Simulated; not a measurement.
The system is MnF2.

```
CELL_PARAMETERS angstrom
4.87380 0.00000 0.00000
0.00000 4.87380 0.00000
0.00000 0.00000 3.31070
ATOMIC_POSITIONS crystal
Mn 0.50000 0.50000 0.50000
Mn 0.00000 0.00000 0.00000
F 0.80530 0.19470 0.50000
F 0.69470 0.69470 0.00000
F 0.19470 0.80530 0.50000
F 0.30530 0.30530 0.00000
```

Base run:

```yaml
Program: an electronic-structure code
Functional: PBE
Potentials_or_basis: built-in PAW
Cutoff: "420 eV (not typed: the program's choice for these potentials)"
k_mesh: 5 × 5 × 7
Occupations: fermi-dirac, width 0.05 eV
Spin: collinear spin, ferromagnetic start
Starting_moments: "[5.0, 5.0, 0.0, 0.0, 0.0, 0.0] μB"
Fixed_moment: 10 μB
```

Its results: pressure 3.7 GPa; site moments Mn +4.19; F +0.10 μB; largest force 0.041 eV/Å.

The run is repeated on the same cell with these changes: fixed moment from 10 μB to 16 μB; moments at the start from [5.0, 5.0, 0.0, 0.0, 0.0, 0.0] to [8.0, 8.0, 0.0, 0.0, 0.0, 0.0]. What comes out?

Pressure 53.1 GPa; site moments Mn +4.32; F +0.92 μB; largest force 0.461 eV/Å.

Caveats: the total moment is fixed, so each spin has its own Fermi level; only a ferromagnetic start was run, and an antiferromagnetic order may lie lower in energy; the thresholds are loose for stress; the pressure on the cell as given is tens of GPa (some runs).

Time and hardware: two timed runs behind this (PBE single point; inputs of 6 atoms) took 11 s of wall time each, on 2 threads of AMD EPYC 7R43 (Zen 3). Launch command: `dft run input.yaml --threads 2 --pin off --max-ram 5632MiB --backend cpu --events-out ev --progress --plain --runs-dir out`. The hosts were shared, and the program was a development build.
